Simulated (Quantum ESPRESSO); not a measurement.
A run of Quantum ESPRESSO 7.5 is set up as follows.

File pw.in:

```
&CONTROL
  calculation = 'scf'
  prefix = 'pwscf'
  outdir = './tmp'
  pseudo_dir = './pseudo'
  tprnfor = .true.
  tstress = .true.
  disk_io = 'low'
/
&SYSTEM
  ibrav = 0
  celldm(1) = 8
  nat = 6
  ntyp = 2
  ecutwfc = 45
  ecutrho = 360
  nbnd = 24
  occupations = 'smearing'
  smearing = 'fd'
  degauss = 0.00367493
/
&ELECTRONS
  conv_thr = 1.2d-09
  electron_maxstep = 120
  mixing_beta = 0.5
/
ATOMIC_SPECIES
Si    28.0850 si_pbe_v1.uspp.F.UPF
O     15.9990 o_pbe_v1.2.uspp.F.UPF
CELL_PARAMETERS alat
  0.9999412561570   0.0000000000000   0.0000000000000
  0.0000000000000   0.9999412561570   0.0000000000000
  0.0000000000000   0.0000000000000   0.6362459835061
ATOMIC_POSITIONS crystal
Si     0.0000000000    0.0000000000    0.0000000000
Si     0.5000000000    0.5000000000    0.5000000000
O      0.8068390000    0.1931610000    0.5000000000
O      0.3068390000    0.3068390000    0.0000000000
O      0.1931610000    0.8068390000    0.5000000000
O      0.6931610000    0.6931610000    0.0000000000
K_POINTS automatic
4 4 4 0 0 0
```

File scf2.in:

```
&CONTROL
  calculation = 'scf'
  prefix = 'pwscf'
  outdir = './tmp'
  pseudo_dir = './pseudo'
  tprnfor = .true.
  tstress = .true.
  disk_io = 'low'
/
&SYSTEM
  ibrav = 0
  celldm(1) = 8
  nat = 6
  ntyp = 2
  ecutwfc = 45
  ecutrho = 360
  nbnd = 24
  occupations = 'fixed'
/
&ELECTRONS
  conv_thr = 1d-13
  electron_maxstep = 120
  mixing_beta = 0.5
  startingpot = 'file'
  startingwfc = 'file'
/
ATOMIC_SPECIES
Si    28.0850 si_pbe_v1.uspp.F.UPF
O     15.9990 o_pbe_v1.2.uspp.F.UPF
CELL_PARAMETERS alat
  0.9999412561570   0.0000000000000   0.0000000000000
  0.0000000000000   0.9999412561570   0.0000000000000
  0.0000000000000   0.0000000000000   0.6362459835061
ATOMIC_POSITIONS crystal
Si     0.0000000000    0.0000000000    0.0000000000
Si     0.5000000000    0.5000000000    0.5000000000
O      0.8068390000    0.1931610000    0.5000000000
O      0.3068390000    0.3068390000    0.0000000000
O      0.1931610000    0.8068390000    0.5000000000
O      0.6931610000    0.6931610000    0.0000000000
K_POINTS automatic
4 4 4 0 0 0
```

File ph.in:

```
dielectric of SiO2
&INPUTPH
  prefix = 'pwscf'
  outdir = './tmp'
  tr2_ph = 1d-18
  fildyn = 'dyn'
  niter_ph = 90
  alpha_mix(1) = 0.7
  epsil = .true.
  trans = .false.
  zeu = .true.
/
0.0000000000 0.0000000000 0.0000000000
```

Potentials or basis: GBRV 1.5 PBE.

The run is started by

```console
$ OMP_NUM_THREADS=1 pw.x -in pw.in > pw.out
$ OMP_NUM_THREADS=1 pw.x -in scf2.in > scf2.out
$ OMP_NUM_THREADS=1 ph.x -in ph.in > ph.out
```

Problem. Estimate the electronic dielectric tensor (diagonal).

Solution. 3.42, 3.42, 3.69.

Problem. Estimate the Born charges (mean of the diagonal).

Solution. Si +3.94; O -1.99 e.

Problem. What does it give for the band gap on the k mesh?

Solution. 5.08 eV, direct.

Stress tensor (GPa, compression positive):
```
0.20 0.00 0.00
0.00 0.20 0.00
0.00 0.00 0.02
```

Caveat: the k mesh is coarse (spacing up to 0.58 Å⁻¹), so the values aren't converged; the mesh is thin for the dielectric tensor, Born charges and intensities, which usually come out too large; on a mesh that holds Γ this program's dielectric tensor can be off by some percent beyond the error of the mesh; the Born charges break their sum rule by 0.09 e, a sign of too thin a mesh.

Timing: the Quantum ESPRESSO run behind this (6 atoms in its input) took 6.2 min of wall time on one thread of Intel Xeon at 2.5 GHz (Skylake/Cascade Lake). The host was shared with other jobs.
